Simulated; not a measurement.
# InP (P6_3mc): notebook

Aim: see how the results for InP move with the level of theory and the settings. Levels: PBE, LDA. Tasks: single point.

Program: an electronic-structure code. These are calculated values, not measurements. Logs are shortened: lines on timing, memory, paths and dates and some standing lists are left out, and cuts for length are marked.

## 1. The structure

It takes space group P6_3mc (No. 186, hexagonal). Conventional cell: a = 4.168 Å, b = 4.168 Å, c = 6.840 Å, α = 90.00°, β = 90.00°, γ = 120.00°. Around In (site symmetry 3m) lie 4 P at 2.55 to 2.56 Å. P (site symmetry 3m) is surrounded by 4 In at 2.55 to 2.56 Å.

Measurements of this composition are mostly on another form, of space group No. 216.

## 2. Single point, PBE

input.yaml reads:

```yaml
crystal:
  lattice:
    - [4.1681106533, 0.0, 0.0]
    - [-2.0840553266, 3.6096897115, 0.0]
    - [0.0, 0.0, 6.83999007]
  atoms:
    - { symbol: In, position: [0.3333333333, 0.6666666667, 0.00019625] }
    - { symbol: In, position: [0.6666666667, 0.3333333333, 0.50019625] }
    - { symbol: P, position: [0.3333333333, 0.6666666667, 0.37480475] }
    - { symbol: P, position: [0.6666666667, 0.3333333333, 0.87480475] }
hamiltonian:
  xc: pbe
  pseudopotentials: { kind: paw }
kpoints:
  mp_grid: { grid: [7, 7, 4] }
scf:
  occupations: { method: gaussian, width: 0.03 }
output:
  forces: true
  stress: true
  eigenvalues: true
```

Potentials or basis: built-in PAW.

Launch:

```console
$ dft run input.yaml --threads 2 --pin off --max-ram 5632MiB --backend cpu --events-out ev --progress --plain --runs-dir out
```

The log of the run:

```text
Warning: RAYON_NUM_THREADS=2 ignored (pool sized by the plan → 2); use --threads N
Engine: dft, x86_64-unknown-linux-gnu
Pseudopotentials: kind: paw
Pseudopotential: In, paw, valence charge 13, recommended cutoff 420 eV (normal), In.paw
Pseudopotential: P, paw, valence charge 5, recommended cutoff 420 eV (normal), P.paw
Functional definition: PBE
  parameter kappa = 0.804
  parameter beta = 0.06672455060314922
  exchange = pbe_x(kappa = kappa, mu = beta*pi^2/3)
  correlation = pbe_c(beta = beta)
Crystal: 4 atoms, lattice volume = 102.912 Å³
Basis set: ecut = 420 eV, 1985 PW (Γ), exchange–correlation on 60×60×96 points (8 copies of the dense FFT grid, shifted against one another)
Bands: 22, of which v1, the nominal top of the filled ones, is band 18 counted from 1 (17 counted from 0)
Symmetry: 12 space group operations
Space group: P63mc (ITA 186), of the structure as read, at distance tolerance 4.7e-5 Å
k-points: 24 of 196 (time reversal used)
Non-local potential: In, projectors of the file, l = 0: 2, l = 1: 2, l = 2: 2, l = 3: 2
Non-local potential: P, projectors of the file, l = 0: 2, l = 1: 2, l = 2: 2
PAW form: soft (Blöchl's): semilocal exchange-correlation on the pseudo side does not see the compensation charge
PAW one-centre angular grid: In, 590 points (default); XC on 64 Gauss nodes
PAW one-centre angular grid: P, 110 points (default); XC on 64 Gauss nodes
Initial density: superposition of atomic densities (neutral atoms: chi_scale 0, normalization atom), corrected by the library's trained network
Initial wavefunctions: pseudopotential atomic-orbital guess
Functional: x = pbe(κ = 0.804, μ = 0.2195149727645171), c = pbe(β = 0.06672455060314922)
SCF iter   1: F=—  HF=-12707.981383 eV  |F-HF|=—  |Δ(HF+E_count)|=         —  Δρ=1.83e-3  dr2=7.23e-3  ethr=1.77e-3  ⟨swp⟩=7.3  Hψ=2863  notcnv=0
preconditioner: auto → Resta (q_TF=auto, 2.290 Å⁻¹)  ε∞=3.8  [insulator: Δε(μ)=0.642 eV  Ē_g=13.236 eV  σ=0.030 eV  W_gap=1.00  n_scr=22 (ndim 8)  ℏωp=22.0 eV  f_vac=0.034  D(μ)=0.00/eV (n_scr^D=0)  ε∞_Penn≈3.8]
SCF iter   2: F=—  HF=-12707.974970 eV  |F-HF|=—  |Δ(HF+E_count)|=   6.41e-3  Δρ=9.10e-4  dr2=1.06e-3  ethr=2.01e-5  ⟨swp⟩=2.6  Hψ=1261  notcnv=0
SCF iter   3: F=—  HF=-12707.974809 eV  |F-HF|=—  |Δ(HF+E_count)|=   1.61e-4  Δρ=2.92e-4  dr2=1.68e-4  ethr=2.95e-6  ⟨swp⟩=3.0  Hψ=973  notcnv=0
SCF iter   4: F=—  HF=-12707.974862 eV  |F-HF|=—  |Δ(HF+E_count)|=   5.38e-5  Δρ=1.32e-4  dr2=2.41e-5  ethr=4.68e-7  ⟨swp⟩=2.0  Hψ=676  notcnv=0
SCF iter   5: F=—  HF=-12707.974882 eV  |F-HF|=—  |Δ(HF+E_count)|=   2.01e-5  Δρ=2.51e-5  dr2=7.42e-7  ethr=6.69e-8  ⟨swp⟩=3.0  Hψ=1096  notcnv=0
SCF iter   6: F=-12707.974884 eV  HF=-12707.974883 eV  |F-HF|=8.19e-8  |Δ(HF+E_count)|=   1.04e-6  Δρ=4.12e-6  dr2=2.51e-8  ethr=2.78e-10  ⟨swp⟩=7.9  Hψ=2736  notcnv=0
SCF 1 converged in 6 iterations: F = -12707.974884 eV  dr2 = 2.51e-8
SCF converged after 6 iterations
Free energy (F): -12707.974884 eV
Harris-Foulkes:  -12707.974883 eV  (|F-HF|=8.19e-8)
Internal energy: -12707.974884 eV  (E = F + TS)
E sigma→0 (E₀):  -12707.974884 eV
Fermi energy:    7.092686 eV
--- Per-component energies (eV) ---
  E_band       = -112.302043
  E_kinetic    = 626.228967
  E_local      = -2828.017413  (includes V_loc(G=0)·N_el)
  E_nonlocal   = 802.851965
  E_hartree    = 1115.288804
  E_xc         = -552.757637
  E_vxc        = -319.155204  (∫ρ·V_xc dr)
  E_paw        = -9450.478672  (= ΣΔE_a)
  E_vpaw       = -624.792307  (= ΣTr[D̂ρ^β])
  E_aug_tail   = 0.000058  (compensation charges beyond the density's cutoff)
  E_ewald      = -2421.090957
  E_smearing   = -0.000000  (= −TS)
  E_closure    = -0.000000  (closes the sum)
  Σ components = -12707.974884   (vs F -12707.974884, Δ=0.00e0)
--- Forces (eV/Å), atoms counted from 1 ---
  atom   1  In    -0.00000000    -0.00000000     0.00087558
  atom   2  In    -0.00000000     0.00000000     0.00087558
  atom   3  P     -0.00000000    -0.00000000    -0.00087284
  atom   4  P      0.00000000     0.00000000    -0.00087284
  max |Σ_I F_I| component: 5.49e-6 eV/Å
--- Stress (GPa, compression-positive) ---
        1.742746      -0.000000       0.000000
       -0.000000       1.742746       0.000000
        0.000000       0.000000       1.739456
  P = ⅓ Tr σ = 1.7416 GPa (17.416 kbar)
--- Band table (eV; the first three rows and the last of 24) ---
  k-point 0: bands = ["-7.5362", "-7.4251", "-7.4188", "-7.4188", "-7.3978", "-7.3978", "-7.2993", "-7.2993", "-7.2676", "-7.2676", "-4.6559", "-2.9956", "1.1011", "5.7614", "5.7614", "6.6606", "6.7638", "6.7638", "7.4207", "7.9624", "10.7190", "10.7190"]
  k-point 1: bands = ["-7.5203", "-7.4418", "-7.4165", "-7.4165", "-7.4016", "-7.4016", "-7.2939", "-7.2939", "-7.2716", "-7.2716", "-4.4847", "-3.3603", "1.7737", "5.1384", "5.8858", "5.8858", "6.5883", "6.5883", "8.1219", "8.5101", "10.8747", "10.8747"]
  k-point 2: bands = ["-7.4814", "-7.4814", "-7.4097", "-7.4097", "-7.4097", "-7.4097", "-7.2821", "-7.2821", "-7.2821", "-7.2821", "-4.0041", "-4.0041", "3.3049", "3.3049", "6.2126", "6.2126", "6.2126", "6.2126", "8.5295", "8.5295", "11.3081", "11.3081"]
  k-point 23: bands = ["-7.5568", "-7.5568", "-7.3691", "-7.3691", "-7.3624", "-7.3624", "-7.2928", "-7.2928", "-7.2792", "-7.2792", "-2.5689", "-2.5689", "1.2340", "1.2340", "3.7638", "3.7638", "5.2921", "5.2921", "9.3012", "9.3012", "11.4534", "11.4534"]
```

Run time: 6 s. Hardware: 2 threads of AMD EPYC (Zen 3), shared host; peak memory 0.37 GiB.

What came out:

```yaml
Free_energy: -12707.9749 eV
Pressure: 1.7 GPa
Band_gap_on_the_k_mesh: 0.66 eV, direct
```

Levels at points of the mesh, in eV from the valence-band top:
| k point | band 14 | band 15 | band 16 | band 17 | band 18 | band 19 | band 20 | band 21 | band 22 |
| --- | --- | --- | --- | --- | --- | --- | --- | --- | --- |
| (0.00, 0.00, 0.00) | -1.00 | -1.00 | -0.10 | 0.00 | 0.00 | 0.66 | 1.20 | 3.96 | 3.96 |
| (0.00, 0.00, -0.50) | -3.46 | -0.55 | -0.55 | -0.55 | -0.55 | 1.77 | 1.77 | 4.54 | 4.54 |

Caveat: odd divisions of the mesh miss points on the zone boundary, where band edges often lie, so the gap on the mesh can be too wide; spin-orbit coupling is left out, which moves the levels of the heavy elements.

## 3. Single point, LDA

input.yaml: that of step 2 with these lines changed.

```diff
@@ -11,3 +11,3 @@
 hamiltonian:
-  xc: pbe
+  xc: lda
   pseudopotentials: { kind: paw }
@@ -16,3 +16,3 @@
 scf:
-  occupations: { method: gaussian, width: 0.03 }
+  occupations: { method: gaussian, width: 0.05 }
 output:
```

Potentials or basis: built-in PAW.

Launch:

```console
$ dft run input.yaml --threads 2 --pin off --max-ram 5632MiB --backend cpu --events-out ev --progress --plain --runs-dir out
```

It took 5.3 s on 2 threads of AMD EPYC (Zen 3), shared host; peak memory 0.37 GiB.

Results (log left out):

```yaml
Free_energy: -12367.0436 eV
Pressure: -2.6 GPa
Largest_force: 0.005 eV/Å
Band_gap_on_the_k_mesh: 0.42 eV, direct
```

Forces on the atoms (eV/Å):
```
In   0.000  0.000 -0.005
In   0.000  0.000 -0.005
P    0.000  0.000  0.005
P    0.000  0.000  0.005
```

Levels at points of the mesh, in eV from the valence-band top:
| k point | band 14 | band 15 | band 16 | band 17 | band 18 | band 19 | band 20 | band 21 | band 22 |
| --- | --- | --- | --- | --- | --- | --- | --- | --- | --- |
| (0.00, 0.00, 0.00) | -1.02 | -1.02 | -0.11 | 0.00 | 0.00 | 0.42 | 1.00 | 3.82 | 3.82 |
| (0.00, 0.00, -0.50) | -3.55 | -0.56 | -0.56 | -0.56 | -0.56 | 1.57 | 1.57 | 4.43 | 4.43 |

Caveat: odd divisions of the mesh miss points on the zone boundary, where band edges often lie, so the gap on the mesh can be too wide; spin-orbit coupling is left out, which moves the levels of the heavy elements; the PAW data sets come from PBE, with cores solved anew for the run's functional, which leaves a small shift of forces and pressure. A hybrid or GW would open this gap; LDA tends to underestimate it.
